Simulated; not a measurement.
## Property card for Fe2O3

Level of theory: DFT PBE, scalar-relativistic, plane waves, PAW.

Plane waves to 420 eV, a k mesh through Γ of 10×10×8 on the computed 10-atom cell and Gaussian smearing (0.10 eV); collinear spin from starting moments 0.95 0.95 0.95 0.95 0 0 0 0 0 0 μB.

The structure is relaxed at this level of theory with its symmetry kept.

```cif
data_structure
_symmetry_space_group_name_H-M 'C2/c'
_symmetry_Int_Tables_number 15
_cell_length_a 8.3246
_cell_length_b 4.7367
_cell_length_c 5.2492
_cell_angle_alpha 90.000
_cell_angle_beta 122.294
_cell_angle_gamma 90.000
_cell_volume 174.97
loop_
_atom_site_label
_atom_site_type_symbol
_atom_site_symmetry_multiplicity
_atom_site_Wyckoff_symbol
_atom_site_fract_x
_atom_site_fract_y
_atom_site_fract_z
_atom_site_occupancy
Fe1 Fe 8 f 0.09349 0.75002 0.53634 1
O1 O 4 e 0.00000 0.43527 0.25000 1
O2 O 8 f 0.84229 0.90645 0.24524 1
```

```json
{
  "Space group": "C2/c (No. 15)",
  "Volume per atom": "59.0 bohr³",
  "Formation energy from the elements' standard states (uncorrected)": "-1.189 eV/atom",
  "Kohn–Sham band gap": "none (metal)",
  "Density of states at the Fermi level": "8.46 states/eV per cell",
  "Löwdin character within 0.5 eV of the Fermi level": "Fe 3d 85 %, O 2p 13 %",
  "Bader charges (e)": "Fe (4 in the cell) 1.47, O (2 in the cell) -0.98, O (4 in the cell) -0.98",
  "Total moment": "4.00 μB per cell",
  "Site moments (μB; atoms counted from 1 over the whole cell)": "Fe (atom 1) 0.86, Fe (atom 2) 0.86, Fe (atom 3) 0.86, Fe (atom 4) 0.86, O (atom 5) 0.04, O (atom 6) 0.04"
}
```

Moments started parallel, and an antiferromagnetic order may lie lower.

Only this magnetic start was tried.

Time and hardware: 3 timed runs behind this took 18 s to 7.2 min of wall time each, on 1 to 2 threads of Arm Neoverse V1 (where recorded). Launch command of the longest: `dft run input.yaml --threads 2 --pin off --max-ram 5120MiB --backend cpu --events-out ev --progress --plain --runs-dir out`. Some hosts were shared with other jobs. The program was a development build.
